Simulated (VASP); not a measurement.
Write the native input for VASP 6.6.1 that does the following.

| Quantity | Value |
| --- | --- |
| Task | band structure |
| Functional | r2SCAN |
| Potentials or basis | VASP PAW PBE potentials, release 64 (Rb_sv, Cl) |
| Cutoff | 520 eV |
| k mesh | 7 × 7 × 7 |
| Occupations | fermi-dirac, width 0.05 eV |
| Spin | no spin polarisation |
| Further INCAR settings | ALGO = Normal; EDIFF = 1e-06; NBANDS = 15 |

The structure of RbCl lies in POSCAR:

```
RbCl
1.0
    3.9359705100      0.0000000000      0.0000000000
    0.0000000000      3.9359705100      0.0000000000
    0.0000000000      0.0000000000      3.9359705100
Rb Cl
1 1
Direct
    0.0000000000      0.0000000000      0.0000000000
    0.5000000000      0.5000000000      0.5000000000
```

Measurements of this composition are mostly on another form, of space group No. 225.

One way to write it, as run:

INCAR

```
SYSTEM = RbCl
  PREC = Accurate
  ENCUT = 520
  EDIFF = 1E-6
  ISMEAR = -1
  SIGMA = 0.05
  LREAL = .False.
  LASPH = .True.
  NELM = 60
  ALGO = Normal
  ISIF = 2
  LWAVE = .False.
  LCHARG = .False.
  METAGGA = R2SCAN
  LMIXTAU = .True.
  NBANDS = 15
```

KPOINTS

```
Automatic mesh
0
Gamma
  7 7 7
  0 0 0
```

KPOINTS_OPT

```
path GXMGRX,MR
20
line-mode
reciprocal
 0.0000000000  0.0000000000  0.0000000000  G
 0.0000000000  0.5000000000  0.0000000000  X

 0.0000000000  0.5000000000  0.0000000000  X
 0.5000000000  0.5000000000  0.0000000000  M

 0.5000000000  0.5000000000  0.0000000000  M
 0.0000000000  0.0000000000  0.0000000000  G

 0.0000000000  0.0000000000  0.0000000000  G
 0.5000000000  0.5000000000  0.5000000000  R

 0.5000000000  0.5000000000  0.5000000000  R
 0.0000000000  0.5000000000  0.0000000000  X

 0.5000000000  0.5000000000  0.0000000000  M
 0.5000000000  0.5000000000  0.5000000000  R
```

Potentials or basis: VASP PAW PBE potentials, release 64 (Rb_sv, Cl).

Run with:

```sh
$ cat potpaw_PBE.64/Rb_sv/POTCAR potpaw_PBE.64/Cl/POTCAR > POTCAR
$ mpirun -np 1 vasp_std > vasp.out
```

Results of the run:

| Item | Value |
| --- | --- |
| Pressure | -0.1 GPa |
| Band gap on the k mesh | 5.77 eV, indirect (least direct gap 5.84 eV) |
| Band gap along the path | 5.75 eV, indirect (least direct gap 5.84 eV) |

Caveat: the PAW data sets were made with another functional, which shifts forces and pressure a little.

Wall time 2 min on 1 thread of Intel(R) Xeon(R) 6975P-C (Granite Rapids), on a shared host, peak memory 0.18 GiB.
